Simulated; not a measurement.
A vibration from a frozen displacement in ZnO

All numbers below come from DFT PBE, scalar-relativistic, plane waves, PAW. Cutoff 420 eV, Γ-centred 12×12×6 k-points, Gaussian smearing of 0.05 eV. No spin polarisation. Energies are free energies at this smearing, counted from the undisturbed cell; pressure is positive in compression.

The undisturbed cell (relaxed at this level):

```xyz
4
Lattice="3.2795 0.0000 0.0000 -1.6397 2.8401 0.0000 0.0000 0.0000 5.2931" Properties=species:S:1:pos:R:3 pbc="T T T"
Zn    0.0000    1.8934    0.0080
Zn    1.6397    0.9467    2.6545
O     0.0000    1.8934    2.0146
O     1.6397    0.9467    4.6611
```

Atom 3 (O) is moved by x along the Cartesian unit vector (0.000, 1.000, 0.000); the cell and all other atoms stay fixed. The cell's volume is 49.30 Å³; the moved atoms weigh 15.999 u together and the others 146.759 u.

```
  x (Å)  ΔE (meV/cell) total force on the moved atoms along the move (eV/Å) pressure (GPa)
-0.2000         107.85                                                0.9352          1.1296
-0.1500          64.87                                                0.7773          0.6847
-0.1000          30.87                                                0.5748          0.3333
-0.0500           8.27                                                0.3193          0.0998
 0.0000           0.00                                                0.0000          0.0151
 0.0500           9.57                                               -0.3969          0.1123
 0.1000          41.26                                               -0.8882          0.4294
 0.1500         100.31                                               -1.4952          1.0108
 0.1750         142.05                                               -1.8500          1.4159
 0.2000         193.14                                               -2.2441          1.9070
```

Q: What frequency belongs to this motion?

A: The force constant is k = −dF/dx = 7.162 eV/Å², from the parabola through x = -0.0500, 0 and 0.0500. In every cell the moved atoms swing against the rest, so the mass is μ = m₁m₂/(m₁ + m₂) = 14.426 u, and ν̃ = 521.5 cm⁻¹ × √(|k|/μ) = 367 cm⁻¹. The pattern needn't be a normal mode: ν̃² is then a weighted mean of the squared nonzero frequencies at the zone centre of this cell, taken without macroscopic field, so it lies between the lowest and the highest of them.

Q: How far does the harmonic law reach?

A: At x = -0.200 Å, kx²/2 = 143.24 meV against the computed 107.85 meV (-24.7 %): the well softens in this direction at large amplitude.

Cost: 10 runs of about 2.9 core-minutes in all, on Intel Xeon Platinum 8488C (Sapphire Rapids) (shared hosts).

The well is strongly lopsided: at 0.2000 Å the energy reaches 193.14 meV one way but only 107.85 meV the other. The geometry explains this. Positive x drives the oxygen head-on towards one basal zinc neighbour, where closed-shell repulsion rises steeply; negative x stretches that bond and points between the other two, which are shortened only obliquely. The softening is thus mainly a cubic, direction-dependent effect: averaged over both signs, the energy at this amplitude lies slightly above the harmonic value.

The pressure rises for either sign of displacement, so the restoring force stiffens on compression, as expected for a motion dominated by bond stretching. On its own, this motion would favour expansion of the lattice.

Because only one of the two oxygen sublattices moves, the pattern mixes the polar E1 mode with the nonpolar E2 modes. The low E2 mode, mostly zinc motion, probably helps to pull 367 cm⁻¹ below the oxygen-dominated optical modes known for wurtzite ZnO, so the difference is not in itself a failure of the functional.
